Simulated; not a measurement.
**Al2O3: moving O off its site**

Al2O3, R3m, a = 2.988 Å, c = 17.154 Å. This isn't the usual stable structure of the compound. The program: LDA, PAW, 420 eV, Γ-centred 12×12×12 mesh on 5 atoms, Gaussian smearing 0.05 eV; no spin polarisation.

```yaml
crystal:
  lattice:
    - [1.49411, 0.86262, 5.71797]
    - [-1.49411, 0.86262, 5.71797]
    - [0.00000, -1.72524, 5.71797]
  atoms:
    - { symbol: Al, position: [0.80702, 0.80702, 0.80702] }
    - { symbol: Al, position: [0.30666, 0.30666, 0.30666] }
    - { symbol: O, position: [0.97186, 0.97186, 0.97186] }
    - { symbol: O, position: [0.41789, 0.41789, 0.41789] }
    - { symbol: O, position: [0.19357, 0.19357, 0.19357] }
```

Atom 5 (O) moves by x along the unit vector (0.577, 0.577, 0.577), with its periodic images; all else is held. y is the free energy of the cell over the start, F the force along the path summed over the moved atoms.

```
 x (Å) y (meV) F (eV/Å)
-0.600   3084.7     12.10
-0.400   1224.4      6.77
-0.200    277.9      2.90
 0.000      0.0      0.00
 0.400        ?         ?
 0.600   2119.8     -7.08
```

Task: Fit y = c2 x² + c3 x³ + c4 x⁴ to the energies of the other rows, give the force constant, and predict energy and force of the missing row.

Result: Least squares on the rows shown. y = 6387.3 x² − 2233.4 x³ + 2336.3 x⁴. The force constant is 2 c2 = 12.8 eV/Å² (for all images moving together, not for a lone atom). The force −dy/dx at the missing row is -4.64 eV/Å (computed -4.66). At x = 0.400 the fit asked for gives 938.8 meV. The run gave 951.1 meV, so the fit is 12.3 meV too low, a small miss on the scale of the series.

Cost: 6 of the runs behind this (LDA single point; inputs of 5 atoms) took 21 s to 2.8 min of wall time each (median 1.8 min), on 1 to 2 threads of Intel Xeon at 2.5 GHz (Skylake/Cascade Lake). Launch command of the longest: `dft run input.yaml --threads 1 --pin off --max-ram 2560MiB --backend cpu --events-out ev --progress --plain --runs-dir out`. The hosts were shared with other jobs. The program was a development build.
